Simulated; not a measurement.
**CrSe2: a single-point run**

Wanted: a converged single-point run for CrSe2, and a check of what comes out. The structure is shown as the input types it.

Program: an electronic-structure code. Level of theory: DFT, LDA, PAW with the program's default frozen-core files, scalar-relativistic. These are calculated values, not measurements.

### Step 1. The structure to begin with

Symmetry: C2/m, No. 12, monoclinic system. The conventional cell has a = 5.992 Å, b = 3.458 Å, c = 11.776 Å, α = 90.00°, β = 94.65°, γ = 90.00°. Around Cr (site symmetry 2/m) lie 6 Se at 2.49 Å. Around Se (site symmetry m) lie 3 Cr at 2.49 Å.

Structure file:

```xyz
3
Lattice="2.9962 -1.7289 0.0000 2.9962 1.7289 0.0000 -0.9537 0.0000 11.7376" Properties=species:S:1:pos:R:3 pbc="T T T"
Cr    0.0000    0.0000    0.0000
Se    3.9939    0.0000    1.4912
Se    1.0447    0.0000   10.2464
```

### Step 2. The run

input.yaml reads:

```yaml
crystal:
  lattice:
    - [2.9961682516, -1.72888699, 0.0]
    - [2.9961682516, 1.72888699, 0.0]
    - [-0.9536958509, 0.0, 11.7376397644]
  atoms:
    - { symbol: Cr, position: [0.0, 0.0, 0.0], spin: 3.0 }
    - { symbol: Se, position: [0.68672526, 0.68672526, 0.12704565] }
    - { symbol: Se, position: [0.31327474, 0.31327474, 0.87295435] }
magnetization:
  spin_polarized: true
kpoints:
  mp_grid: { grid: [1, 1, 1] }
scf:
  occupations: { method: fermi_dirac, width: 0.1 }
  max_iter: 80
hamiltonian:
  xc: lda
  pseudopotentials: { kind: paw }
output:
  forces: true
  stress: true
  eigenvalues: true
  populations: true
```

Launch:

```bash
$ dft run input.yaml --threads 2 --pin off --max-ram 6144MiB --backend cpu --events-out ev --progress --plain --runs-dir out
```

Q: Will this input give a usable result? If not, why, and what should change?

The program finished normally, with warnings (stability check not made). Convergence says nothing about whether the input makes sense.

The suspect setting: kpoints.mp_grid.grid is [1, 1, 1]. The zone is sampled at a single point, which suits only large cells or molecules.

To check: set kpoints.mp_grid.grid to [11, 11, 3].

Time and hardware: of two timed runs behind this (inputs of 3 atoms), the shorter took 2.4 s of wall time and the longer 71 s, on 2 threads of Arm Neoverse N1. The hosts were shared, and the program was a development build.
